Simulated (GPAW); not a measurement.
# ZrSeS (P3m1) in GPAW: notebook

The runs below take ZrSeS through relaxation of cell and atoms, with PBEsol.

Program: GPAW 26.7.0. These are calculated values, not measurements. Logs are shortened: lines on timing, memory, paths and dates and some standing lists are left out, and cuts for length are marked. The log counts tension as positive stress, the text compression.

## 1. The crystal as given

It takes space group P3m1 (No. 156, trigonal). Conventional cell: a = 3.750 Å, b = 3.750 Å, c = 6.235 Å, α = 90.00°, β = 90.00°, γ = 120.00°. Zr (site symmetry 3m) has 3 S at 2.57 Å and 3 Se at 2.70 Å as nearest neighbours. Se (site symmetry 3m) is surrounded by 3 Zr at 2.70 Å. Around S (site symmetry 3m) lie 3 Zr at 2.57 Å.

The cell comes from a database or a generator and needn't be the stable form of this composition.

## 2. Relaxation of cell and atoms, PBEsol

run.py

```python
from ase import Atoms
from ase.filters import FrechetCellFilter
from ase.io import write
from ase.optimize import BFGS
from gpaw import GPAW, PW, setup_paths

setup_paths.insert(0, '.')

atoms = Atoms(['Zr', 'Se', 'S'],
              cell=[[3.7500238339, 0.0, 0.0],
                    [-1.8750119169, 3.2476159049, 0.0],
                    [0.0, 0.0, 6.2348208942]],
              scaled_positions=[[0.0, 0.0, 0.01250955],
                                [0.6666666667, 0.3333333333, 0.75337843],
                                [0.3333333333, 0.6666666667, 0.23411203]],
              pbc=True)

calc = GPAW(mode=PW(600),
            xc='PBEsol',
            kpts={'size': (6, 6, 3), 'gamma': True},
            occupations={'name': 'fermi-dirac', 'width': 0.05},
            nbands=24,
            convergence={'density': 1e-05, 'forces': 0.0001},
            maxiter=150,
            txt='gpaw.txt')
atoms.calc = calc
opt = BFGS(FrechetCellFilter(atoms), trajectory='relax.traj', logfile='-')
done = opt.run(fmax=0.02, steps=60)
calc.write('gs.gpw')
write('result.traj', atoms)
print('Converged:', done)
print('Cell:', atoms.cell.cellpar().round(4))
print('Volume:', round(atoms.get_volume(), 4))
print(atoms.get_scaled_positions().round(5))
```

Potentials or basis: PAW data sets generated in the run's folder for this functional, pw.

On the command line:

```console
$ gpaw-setup -f PBEsol S Se Zr
$ OMP_NUM_THREADS=1 python run.py
```

gpaw.txt:

```text
__  _  _
 | _ |_)|_||  |
 |__||  | ||/\| - 26.7.0

Input parameters:
  mode=PW(ecut=600.0),
  convergence={'density': 1e-05, 'forces': 0.0001},
  kpts=MonkhorstPack(size=(6, 6, 3), gamma=True),
  maxiter=150,
  nbands=24,
  occupations=Occupations(name='fermi-dirac', width=0.05),
  xc=XC(name='PBEsol')

Diagonalizing LCAO Hamiltonian
Converting LCAO to pw mode

            Se

        S

       Zr

Atoms  # Å, Bohr magnetons
|   | symbol |         x |        y |        z |    initial magnetic moments |
|---|--------|-----------|----------|----------|-----------------------------|
| 0 |     Zr |  0.000000 | 0.000000 | 0.077995 | ( 0.0000,  0.0000,  0.0000) |
| 1 |     Se |  1.875012 | 1.082539 | 4.697180 | ( 0.0000,  0.0000,  0.0000) |
| 2 |      S | -0.000000 | 2.165077 | 1.459647 | ( 0.0000,  0.0000,  0.0000) |

Unit cell  # Å
| periodic |         x |        y |        z |  lengths |     angles |
|----------|-----------|----------|----------|----------|------------|
|      yes |  3.750024 | 0.000000 | 0.000000 | 3.750024 |  90.000000 |
|      yes | -1.875012 | 3.247616 | 0.000000 | 3.750024 |  90.000000 |
|      yes |  0.000000 | 0.000000 | 6.234821 | 6.234821 | 120.000000 |
[... 1032 lines left out ...]
Gap: 0.613 eV
Transition (v -> c):
  (s=0, k=0, n=11, [0.00, 0.00, 0.00]) -> (s=0, k=16, n=12, [0.50, 0.50, 0.33])
Direct/indirect transitions are different
Direct gap: 1.175 eV
Transition at: (s=0, k=0, n=11, [0.00, 0.00, 0.00])

Stress tensor  # eV/Ang^3
|         x |         y |         z |
|-----------|-----------|-----------|
|  0.002215 | -0.000000 |  0.000000 |
| -0.000000 |  0.002215 | -0.000000 |
|  0.000000 | -0.000000 | -0.003129 |

Forces  # eV/Ang
|       x |       y |        z |
|---------|---------|----------|
| 0.00000 | 0.00000 | -0.01997 |  # Zr   0
| 0.00000 | 0.00000 | -0.15754 |  # Se   1
| 0.00000 | 0.00000 |  0.17751 |  # S    2

Interpolating wave functions to new cell

            Se

        S

       Zr

Atoms  # Å, Bohr magnetons
|   | symbol |         x |         y |        z |    initial magnetic moments |
|---|--------|-----------|-----------|----------|-----------------------------|
| 0 |     Zr |  0.000000 | -0.000000 | 0.081688 | ( 0.0000,  0.0000,  0.0000) |
| 1 |     Se |  1.840100 |  1.062382 | 4.665526 | ( 0.0000,  0.0000,  0.0000) |
| 2 |      S | -0.000000 |  2.124764 | 1.472988 | ( 0.0000,  0.0000,  0.0000) |
[... 500 lines left out ...]
Gap: 0.473 eV
Transition (v -> c):
  (s=0, k=0, n=11, [0.00, 0.00, 0.00]) -> (s=0, k=16, n=12, [0.50, 0.50, 0.33])
Direct/indirect transitions are different
Direct gap: 1.151 eV
Transition at: (s=0, k=0, n=11, [0.00, 0.00, 0.00])

Stress tensor  # eV/Ang^3
|         x |         y |         z |
|-----------|-----------|-----------|
| -0.000404 |  0.000000 | -0.000000 |
|  0.000000 | -0.000404 |  0.000000 |
| -0.000000 |  0.000000 |  0.002923 |

Forces  # eV/Ang
|        x |       y |        z |
|----------|---------|----------|
| -0.00000 | 0.00000 | -0.02185 |  # Zr   0
| -0.00000 | 0.00000 | -0.00737 |  # Se   1
|  0.00000 | 0.00000 |  0.02919 |  # S    2

Interpolating wave functions to new cell

            Se

        S

       Zr

Atoms  # Å, Bohr magnetons
|   | symbol |         x |         y |        z |    initial magnetic moments |
|---|--------|-----------|-----------|----------|-----------------------------|
| 0 |     Zr |  0.000000 | -0.000000 | 0.076528 | ( 0.0000,  0.0000,  0.0000) |
| 1 |     Se |  1.841387 |  1.063126 | 4.644005 | ( 0.0000,  0.0000,  0.0000) |
| 2 |      S | -0.000000 |  2.126251 | 1.472857 | ( 0.0000,  0.0000,  0.0000) |
[... 1575 lines left out ...]
Gap: 0.469 eV
Transition (v -> c):
  (s=0, k=0, n=11, [0.00, 0.00, 0.00]) -> (s=0, k=16, n=12, [0.50, 0.50, 0.33])
Direct/indirect transitions are different
Direct gap: 1.154 eV
Transition at: (s=0, k=0, n=11, [0.00, 0.00, 0.00])

Stress tensor  # eV/Ang^3
|         x |         y |         z |
|-----------|-----------|-----------|
| -0.000155 |  0.000000 |  0.000000 |
|  0.000000 | -0.000155 | -0.000000 |
|  0.000000 |  0.000000 | -0.000084 |

Forces  # eV/Ang
|       x |        y |        z |
|---------|----------|----------|
| 0.00000 | -0.00000 |  0.02636 |  # Zr   0
| 0.00000 |  0.00000 | -0.01016 |  # Se   1
| 0.00000 | -0.00000 | -0.01623 |  # S    2

Interpolating wave functions to new cell

            Se

        S

       Zr

Atoms  # Å, Bohr magnetons
|   | symbol |         x |         y |        z |    initial magnetic moments |
|---|--------|-----------|-----------|----------|-----------------------------|
| 0 |     Zr | -0.000000 | -0.000000 | 0.079526 | ( 0.0000,  0.0000,  0.0000) |
| 1 |     Se |  1.840930 |  1.062861 | 4.446901 | ( 0.0000,  0.0000,  0.0000) |
| 2 |      S | -0.000000 |  2.125722 | 1.472783 | ( 0.0000,  0.0000,  0.0000) |
[... 232 lines left out ...]
Gap: 0.470 eV
Transition (v -> c):
  (s=0, k=0, n=11, [0.00, 0.00, 0.00]) -> (s=0, k=16, n=12, [0.50, 0.50, 0.33])
Direct/indirect transitions are different
Direct gap: 1.151 eV
Transition at: (s=0, k=0, n=11, [0.00, 0.00, 0.00])

Stress tensor  # eV/Ang^3
|         x |         y |         z |
|-----------|-----------|-----------|
| -0.000019 |  0.000000 |  0.000000 |
|  0.000000 | -0.000019 | -0.000000 |
|  0.000000 | -0.000000 |  0.000038 |

Forces  # eV/Ang
|       x |        y |        z |
|---------|----------|----------|
| 0.00000 | -0.00000 | -0.00016 |  # Zr   0
| 0.00000 |  0.00000 |  0.00101 |  # Se   1
| 0.00000 |  0.00000 | -0.00077 |  # S    2

# Writing to gs.gpw (mode='')
```

stdout:

```text
Step          Energy          fmax
BFGS:    0      -20.512414        0.489894
BFGS:    1      -20.519848        0.393552
BFGS:    2      -20.530732        0.184138
BFGS:    3      -20.531751        0.176695
BFGS:    4      -20.536805        0.074827
BFGS:    5      -20.536904        0.071077
BFGS:    6      -20.537560        0.076374
BFGS:    7      -20.537857        0.115639
BFGS:    8      -20.538726        0.181363
BFGS:    9      -20.539632        0.192540
BFGS:   10      -20.540543        0.124902
BFGS:   11      -20.541147        0.025337
BFGS:   12      -20.541251        0.000971
Converged: True
Cell: [  3.6819   3.6819   5.9992  90.      90.     120.    ]
Volume: 70.4303
[[0.      0.      0.01326]
 [0.66667 0.33333 0.74125]
 [0.33333 0.66667 0.2455 ]]
```

It took 3.5 min on 1 thread of Arm Neoverse V2, shared host; peak memory 0.28 GiB.

Results:

```
Free energy                            : -20.5413 eV
Relaxed volume                         : 23.48 Å³/atom
Relaxed cell                           : a = 3.682 Å, b = 3.682 Å, c = 5.999 Å, α = 90.00°, β = 90.00°, γ = 120.00°
Space group after relaxing (to 0.05 Å) : P3m1 (No. 156)
Energy gained by relaxing              : 9.6 meV/atom
Ionic steps                            : 13
Pressure after relaxing                : 0.0 GPa
Band gap on the k mesh                 : 0.47 eV, indirect (least direct gap 1.15 eV)
```

The path:
| step | energy change (eV) | largest force (eV/Å) | pressure (GPa) | volume (Å³) |
| --- | --- | --- | --- | --- |
| 1 | 0.0000 | 0.2049 | -2.60 | 75.93 |
| 2 | -0.0074 | 0.1129 | -2.03 | 75.49 |
| 3 | -0.0183 | 0.1850 | -0.10 | 73.99 |
| 4 | -0.0193 | 0.1775 | -0.07 | 73.88 |
| 5 | -0.0242 | 0.0324 | -0.11 | 72.96 |
| 6 | -0.0243 | 0.0292 | -0.11 | 72.96 |
| 7 | -0.0250 | 0.0769 | -0.09 | 72.75 |
| 8 | -0.0253 | 0.1167 | -0.06 | 72.52 |
| 9 | -0.0262 | 0.1848 | 0.03 | 71.77 |
| 10 | -0.0271 | 0.1985 | 0.10 | 70.90 |
| 11 | -0.0280 | 0.1298 | 0.10 | 70.31 |
| 12 | -0.0286 | 0.0264 | 0.02 | 70.33 |
| 13 | -0.0287 | 0.0010 | 0.00 | 70.43 |

Final structure:
```cif
data_structure
_symmetry_space_group_name_H-M 'P 1'
_symmetry_Int_Tables_number 1
_cell_length_a 3.6819
_cell_length_b 3.6819
_cell_length_c 5.9992
_cell_angle_alpha 90.000
_cell_angle_beta 90.000
_cell_angle_gamma 120.000
_cell_volume 70.43
loop_
_atom_site_label
_atom_site_type_symbol
_atom_site_fract_x
_atom_site_fract_y
_atom_site_fract_z
_atom_site_occupancy
Zr1 Zr 0.00000 0.00000 0.01326 1
Se1 Se 0.66667 0.33333 0.74125 1
S1 S 0.33333 0.66667 0.24550 1
```

Levels at points of the mesh, in eV from the valence-band top:
```
           k point  band 9  band 10  band 11  band 12  band 13  band 14  band 15  band 16
(0.00, 0.00, 0.00)   -3.01    -0.15     0.00     0.00     1.15     1.15     1.74     4.50
(0.50, 0.50, 0.00)   -2.90    -2.78    -2.18    -1.28     0.60     2.85     3.20     5.17
```

Caveat: the real-space grid changes only in steps as the cell moves; an odd mesh through Γ misses points on the zone boundary, where band edges often lie; this functional lacks dispersion, which binds the layers, so the pressure and a relaxed spacing across them are unreliable.

## 3. Relaxation of cell and atoms, PBEsol, target pressure 2 GPa, at which the enthalpy is minimised

run.py: that of step 2 with these lines changed.

```diff
@@ -4,2 +4,3 @@
 from ase.optimize import BFGS
+from ase.units import GPa
 from gpaw import GPAW, PW, setup_paths
@@ -26,3 +27,3 @@
 atoms.calc = calc
-opt = BFGS(FrechetCellFilter(atoms), trajectory='relax.traj', logfile='-')
+opt = BFGS(FrechetCellFilter(atoms, scalar_pressure=2 * GPa), trajectory='relax.traj', logfile='-')
 done = opt.run(fmax=0.02, steps=60)
```

Potentials or basis: PAW data sets generated in the run's folder for this functional, pw.

On the command line:

```console
$ gpaw-setup -f PBEsol S Se Zr
$ OMP_NUM_THREADS=1 python run.py
```

gpaw.txt:

```text
__  _  _
 | _ |_)|_||  |
 |__||  | ||/\| - 26.7.0

Input parameters:
  mode=PW(ecut=600.0),
  convergence={'density': 1e-05, 'forces': 0.0001},
  kpts=MonkhorstPack(size=(6, 6, 3), gamma=True),
  maxiter=150,
  nbands=24,
  occupations=Occupations(name='fermi-dirac', width=0.05),
  xc=XC(name='PBEsol')

Diagonalizing LCAO Hamiltonian
Converting LCAO to pw mode

            Se

        S

       Zr

Atoms  # Å, Bohr magnetons
|   | symbol |         x |        y |        z |    initial magnetic moments |
|---|--------|-----------|----------|----------|-----------------------------|
| 0 |     Zr |  0.000000 | 0.000000 | 0.077995 | ( 0.0000,  0.0000,  0.0000) |
| 1 |     Se |  1.875012 | 1.082539 | 4.697180 | ( 0.0000,  0.0000,  0.0000) |
| 2 |      S | -0.000000 | 2.165077 | 1.459647 | ( 0.0000,  0.0000,  0.0000) |

Unit cell  # Å
| periodic |         x |        y |        z |  lengths |     angles |
|----------|-----------|----------|----------|----------|------------|
|      yes |  3.750024 | 0.000000 | 0.000000 | 3.750024 |  90.000000 |
|      yes | -1.875012 | 3.247616 | 0.000000 | 3.750024 |  90.000000 |
|      yes |  0.000000 | 0.000000 | 6.234821 | 6.234821 | 120.000000 |

Number of symmetries: 6
Symmetry operations  # r_c * U_cc + t_c -> r_c
|   | kind |            matrix            |
|---|------|------------------------------|
| 0 |  σ   |  1, 1, 0,  0,-1, 0,  0, 0, 1 |
| 1 |  E   |  1, 0, 0,  0, 1, 0,  0, 0, 1 |
| 2 |  C3  |  0, 1, 0, -1,-1, 0,  0, 0, 1 |
| 3 |  σ   |  0,-1, 0, -1, 0, 0,  0, 0, 1 |
| 4 |  σ   | -1, 0, 0,  1, 1, 0,  0, 0, 1 |
| 5 |  C3  | -1,-1, 0,  1, 0, 0,  0, 0, 1 |

BZ-sampling:
  Number of BZ points: 108
  Number of IBZ points: 17
[... 238 lines left out ...]
        S

       Zr

Atoms  # Å, Bohr magnetons
|   | symbol |         x |        y |        z |    initial magnetic moments |
|---|--------|-----------|----------|----------|-----------------------------|
| 0 |     Zr | -0.000000 | 0.000000 | 0.078962 | ( 0.0000,  0.0000,  0.0000) |
| 1 |     Se |  1.867831 | 1.078393 | 4.686269 | ( 0.0000,  0.0000,  0.0000) |
| 2 |      S | -0.000000 | 2.156785 | 1.452795 | ( 0.0000,  0.0000,  0.0000) |

Unit cell  # Å
| periodic |         x |        y |        z |  lengths |     angles |
|----------|-----------|----------|----------|----------|------------|
|      yes |  3.735661 | 0.000000 | 0.000000 | 3.735661 |  90.000000 |
|      yes | -1.867831 | 3.235178 | 0.000000 | 3.735661 |  90.000000 |
|      yes |  0.000000 | 0.000000 | 6.218027 | 6.218027 | 120.000000 |

Number of symmetries: 6
Symmetry operations  # r_c * U_cc + t_c -> r_c
|   | kind |            matrix            |
|---|------|------------------------------|
| 0 |  σ   |  1, 1, 0,  0,-1, 0,  0, 0, 1 |
| 1 |  E   |  1, 0, 0,  0, 1, 0,  0, 0, 1 |
| 2 |  C3  |  0, 1, 0, -1,-1, 0,  0, 0, 1 |
| 3 |  σ   |  0,-1, 0, -1, 0, 0,  0, 0, 1 |
| 4 |  σ   | -1, 0, 0,  1, 1, 0,  0, 0, 1 |
| 5 |  C3  | -1,-1, 0,  1, 0, 0,  0, 0, 1 |

BZ-sampling:
  Number of BZ points: 108
  Number of IBZ points: 17
[... 236 lines left out ...]
        S

       Zr

Atoms  # Å, Bohr magnetons
|   | symbol |         x |        y |        z |    initial magnetic moments |
|---|--------|-----------|----------|----------|-----------------------------|
| 0 |     Zr | -0.000000 | 0.000000 | 0.082374 | ( 0.0000,  0.0000,  0.0000) |
| 1 |     Se |  1.840954 | 1.062875 | 4.641476 | ( 0.0000,  0.0000,  0.0000) |
| 2 |      S | -0.000000 | 2.125751 | 1.434137 | ( 0.0000,  0.0000,  0.0000) |

Unit cell  # Å
| periodic |         x |        y |         z |  lengths |     angles |
|----------|-----------|----------|-----------|----------|------------|
|      yes |  3.681908 | 0.000000 | -0.000000 | 3.681908 |  90.000000 |
|      yes | -1.840954 | 3.188626 |  0.000000 | 3.681908 |  90.000000 |
|      yes | -0.000000 | 0.000000 |  6.157990 | 6.157990 | 120.000000 |

Number of symmetries: 6
Symmetry operations  # r_c * U_cc + t_c -> r_c
|   | kind |            matrix            |
|---|------|------------------------------|
| 0 |  σ   |  1, 1, 0,  0,-1, 0,  0, 0, 1 |
| 1 |  E   |  1, 0, 0,  0, 1, 0,  0, 0, 1 |
| 2 |  C3  |  0, 1, 0, -1,-1, 0,  0, 0, 1 |
| 3 |  σ   |  0,-1, 0, -1, 0, 0,  0, 0, 1 |
| 4 |  σ   | -1, 0, 0,  1, 1, 0,  0, 0, 1 |
| 5 |  C3  | -1,-1, 0,  1, 0, 0,  0, 0, 1 |

BZ-sampling:
  Number of BZ points: 108
  Number of IBZ points: 17
[... 236 lines left out ...]
        S

       Zr

Atoms  # Å, Bohr magnetons
|   | symbol |         x |        y |        z |    initial magnetic moments |
|---|--------|-----------|----------|----------|-----------------------------|
| 0 |     Zr | -0.000000 | 0.000000 | 0.082377 | ( 0.0000,  0.0000,  0.0000) |
| 1 |     Se |  1.838202 | 1.061287 | 4.632792 | ( 0.0000,  0.0000,  0.0000) |
| 2 |      S | -0.000000 | 2.122573 | 1.438562 | ( 0.0000,  0.0000,  0.0000) |

Unit cell  # Å
| periodic |         x |        y |         z |  lengths |     angles |
|----------|-----------|----------|-----------|----------|------------|
|      yes |  3.676405 | 0.000000 | -0.000000 | 3.676405 |  90.000000 |
|      yes | -1.838202 | 3.183860 |  0.000000 | 3.676405 |  90.000000 |
|      yes | -0.000000 | 0.000000 |  6.153735 | 6.153735 | 120.000000 |

Number of symmetries: 6
Symmetry operations  # r_c * U_cc + t_c -> r_c
|   | kind |            matrix            |
|---|------|------------------------------|
| 0 |  σ   |  1, 1, 0,  0,-1, 0,  0, 0, 1 |
| 1 |  E   |  1, 0, 0,  0, 1, 0,  0, 0, 1 |
| 2 |  C3  |  0, 1, 0, -1,-1, 0,  0, 0, 1 |
| 3 |  σ   |  0,-1, 0, -1, 0, 0,  0, 0, 1 |
| 4 |  σ   | -1, 0, 0,  1, 1, 0,  0, 0, 1 |
| 5 |  C3  | -1,-1, 0,  1, 0, 0,  0, 0, 1 |

BZ-sampling:
  Number of BZ points: 108
  Number of IBZ points: 17
[... 466 lines left out ...]
|          8 |         3.069 |     2.000 |
|          9 |         5.667 |     2.000 |
[... 8 lines left out ...]
|         18 |        11.553 |     0.000 |
|         19 |        15.284 |     0.000 |
|        ... |               |           |
|         23 |        19.264 |     0.000 |

Gap: 0.215 eV
Transition (v -> c):
  (s=0, k=0, n=11, [0.00, 0.00, 0.00]) -> (s=0, k=16, n=12, [0.50, 0.50, 0.33])
Direct/indirect transitions are different
Direct gap: 1.097 eV
Transition at: (s=0, k=0, n=11, [0.00, 0.00, 0.00])

Stress tensor  # eV/Ang^3
|         x |         y |        z |
|-----------|-----------|----------|
| -0.017415 |  0.000000 | 0.000000 |
|  0.000000 | -0.017415 | 0.000000 |
|  0.000000 |  0.000000 | 0.001013 |

Forces  # eV/Ang
|        x |        y |        z |
|----------|----------|----------|
|  0.00000 | -0.00000 | -0.05639 |  # Zr   0
| -0.00000 |  0.00000 |  0.00669 |  # Se   1
|  0.00000 | -0.00000 |  0.04971 |  # S    2

Interpolating wave functions to new cell

            Se

         S

       Zr
[... 1314 lines left out ...]
Gap: 0.292 eV
Transition (v -> c):
  (s=0, k=0, n=11, [0.00, 0.00, 0.00]) -> (s=0, k=16, n=12, [0.50, 0.50, 0.33])
Direct/indirect transitions are different
Direct gap: 1.070 eV
Transition at: (s=0, k=0, n=11, [0.00, 0.00, 0.00])

Stress tensor  # eV/Ang^3
|         x |         y |         z |
|-----------|-----------|-----------|
| -0.012348 |  0.000000 |  0.000000 |
|  0.000000 | -0.012348 |  0.000000 |
|  0.000000 |  0.000000 | -0.012121 |

Forces  # eV/Ang
|        x |       y |        z |
|----------|---------|----------|
| -0.00000 | 0.00000 |  0.00453 |  # Zr   0
|  0.00000 | 0.00000 | -0.00734 |  # Se   1
| -0.00000 | 0.00000 |  0.00279 |  # S    2

# Writing to gs.gpw (mode='')
```

It took 2.9 min on 1 thread of Arm Neoverse V2, shared host; peak memory 0.27 GiB.

Results:

```yaml
Free_energy: -20.5169 eV
Relaxed_volume: 22.06 Å³/atom
Relaxed_cell: a = 3.644 Å, b = 3.644 Å, c = 5.755 Å, α = 90.00°, β = 90.00°, γ = 120.00°
Space_group_after_relaxing_to_0.05_Å: P3m1 (No. 156)
Energy_change_on_relaxing_the_enthalpy_is_what_falls: -1.3 meV/atom
Ionic_steps: 10
Pressure_after_relaxing: 2.0 GPa
Largest_force_after_relaxing: 0.007 eV/Å
Band_gap_on_the_k_mesh: 0.29 eV, indirect (least direct gap 1.07 eV)
```

Forces in eV/Å, atoms in the order of the input:
```
Zr   0.000  0.000  0.005
Se   0.000  0.000 -0.007
S    0.000  0.000  0.003
```

The path:
```csv
step,energy change (eV),largest force (eV/Å),pressure (GPa),volume (Å³)
1,0.0000,0.2049,-2.60,75.93
2,-0.0112,0.0640,-1.67,75.15
3,-0.0101,0.4351,1.84,72.30
4,-0.0115,0.4198,1.90,72.03
5,-0.0043,0.0564,1.81,69.05
6,-0.0051,0.0361,1.78,68.97
7,0.0094,0.4291,2.20,65.74
8,-0.0033,0.3013,1.93,66.46
9,-0.0066,0.1558,1.88,66.52
10,-0.0038,0.0073,1.97,66.19
```

Final structure:
```
Zr Se S
1.0
     3.64414    0.00000    0.00000
    -1.82207    3.15592    0.00000
     0.00000    0.00000    5.75491
Zr Se S
1 1 1
Direct
  0.00000 0.00000 0.01330
  0.66667 0.33333 0.72887
  0.33333 0.66667 0.25782
```

Caveat: the real-space grid changes only in steps as the cell moves; an odd mesh through Γ misses points on the zone boundary, where band edges often lie; this functional lacks dispersion, which binds the layers, so the pressure and a relaxed spacing across them are unreliable.

(Part 1 of 2 ends here.)
